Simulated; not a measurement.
This TiRu structure is the end of a relaxation. The cell was found from a structure generator's guess, not taken from experiment.

Computed with DFT PBE, scalar-relativistic, plane waves, PAW. Cutoff 420 eV, Γ-centred mesh, Gaussian smearing, no spin polarisation.

```xyz
4
Lattice="4.0786 0.0000 0.0000 -2.0393 3.5322 0.0000 0.0000 0.0000 5.1566" Properties=species:S:1:pos:R:3 pbc="T T T"
Ti    0.0000    2.3548    3.4022
Ti    2.0393    1.1774    1.7544
Ru    0.0000    2.3548    0.8743
Ru    2.0393    1.1774    4.2823
```

Energies over the elements count from the elements' standard structures at the same level, with no fitted energy shifts.

Q: Find its symmetry and describe it.

A: P-3m1 (No. 164). Conventional cell: a = 4.079 Å, c = 5.157 Å. Around Ti lie 5 Ru at 2.51–2.63 Å and 3 Ti at 2.87 Å; Ru is surrounded by 5 Ti at 2.51–2.63 Å and 3 Ru at 2.93 Å.

Q: What is its formation energy per atom?

A: +0.25 eV/atom. It can't be a ground state, since the elements alone are lower.

Q: Is it a metal?

A: Yes, bands cross the Fermi level on the 12×12×10 mesh.

The last run used a 12×12×10 mesh (in the run's order of axes) for its 4-atom cell and Gaussian smearing of 0.10 eV. Symmetry constrained the relaxation, so the result can be a saddle point. Another cell of TiRu relaxed alike, in Pm-3m (a cell as deposited in COD), lies 1.00 eV/atom lower, so this cell isn't the stable form at this level.

Wall-clock times, where recorded: PBE single point (2 runs, 4 atoms), 4.5 to 21 s each; PBE cell relaxation (3 runs, 2 to 4 atoms), 52 s to 3.6 min each. They ran on one thread of AMD EPYC (Zen 3). Launch command: `dft run input.yaml --threads 1 --pin off --max-ram 2560MiB --backend cpu --events-out ev --progress --plain --runs-dir out`. This isn't a like-for-like benchmark. The hosts were shared, so the times are rough. The program was a development build.
